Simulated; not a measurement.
**LiPd: clamped-ion strain scan**

All numbers below come from DFT PBEsol, scalar-relativistic, plane waves, PAW. Settings: plane waves to 420 eV, k-mesh 16×16×16 (Γ-centred), Gaussian smearing 0.15 eV. No spin polarisation. Energies are free energies at this smearing, counted from the undisturbed cell; pressure is positive in compression.

Zero of the scan (as given, not relaxed at this level; it stands at -3.7 GPa, and it needn't be the usual structure):

```
Li Pd
1.0
     2.98600    0.00000    0.00000
     0.00000    2.98600    0.00000
     0.00000    0.00000    2.98600
Li Pd
1 1
Direct
  0.00000 0.00000 0.00000
  0.50000 0.50000 0.50000
```

The cell is strained by ε times the Voigt pattern (1, -1, 0, 0, 0, 0) (xx, yy, zz, yz, xz, xy; engineering shear) with fractional coordinates fixed. The cell is metallic on the mesh throughout.

| ε | ΔE (meV/atom) | stress summed along the pattern (GPa, tension positive) |
| --- | --- | --- |
| -0.1000 | 26.8 | -8.26 |
| -0.0500 | 5.2 | -2.96 |
| 0.0000 | 0.0 | 0.00 |
| 0.0250 | 1.2 | 1.36 |
| 0.0750 | 13.0 | 5.15 |
| 0.0875 | 19.0 | 6.62 |

By symmetry 0.1000 repeats -0.1000, -0.0750 repeats 0.0750, 0.0500 repeats -0.0500, -0.0250 repeats 0.0250 in energy, with the opposite slope along the path.

Timing: 6 of the runs behind this (PBEsol single point; inputs of 2 atoms) took 3.9 to 17 s of wall time each (median 13 s), on one thread (processor not recorded). The program was a development build.
